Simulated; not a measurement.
BaCoSO, 8 atoms in the cell. The structure is orthorhombic, space group Cmcm (No. 63). The conventional cell has a = 4.035 Å, b = 12.914 Å, c = 6.180 Å, α = 90.00°, β = 90.00°, γ = 90.00°. Ba (site symmetry m2m) has 4 O at 2.93 Å and 4 S at 3.24 to 3.25 Å and 2 Co at 3.36 Å as nearest neighbours. Co (site symmetry m2m) is surrounded by 2 O at 1.97 Å. S (site symmetry m2m) is surrounded by 2 Co at 2.37 Å. O (site symmetry 2/m) has 2 Co at 1.97 Å as nearest neighbours. The cell is a database's computed one.

* Program: an electronic-structure code
* Task: projected density of states
* Functional: PBEsol
* Potentials or basis: built-in PAW
* Cutoff: 420 eV (not typed: the program's choice for these potentials)
* k mesh: 7 × 7 × 5
* Occupations: fermi-dirac, width 0.05 eV
* Spin: collinear spin, ferromagnetic start
* Starting moments: [0.0, 0.0, 2.0, 2.0, 0.0, 0.0, 0.0, 0.0] μB
* Hubbard terms: Co d U = 4 eV
* Hubbard projectors: ortho-atomic (the default)
* Double counting: fll (the default)

Potentials or basis: built-in PAW.

Command:

```sh
$ dft run input.yaml --threads 4 --pin off --max-ram 11264MiB --backend cpu --events-out ev --progress --plain --runs-dir out
```

Hardware: 4 threads of AMD EPYC 9R45 96-Core Processor (Zen 5), with other jobs on the host.

Question: Estimate the wall time of this run.

Answer: Run time: 42 s on 4 threads of AMD EPYC 9R45 96-Core Processor (Zen 5) (shared host), peak memory 2.6 GiB. Counts: scf iterations 25, plane waves 3155, k points 48, bands 59.
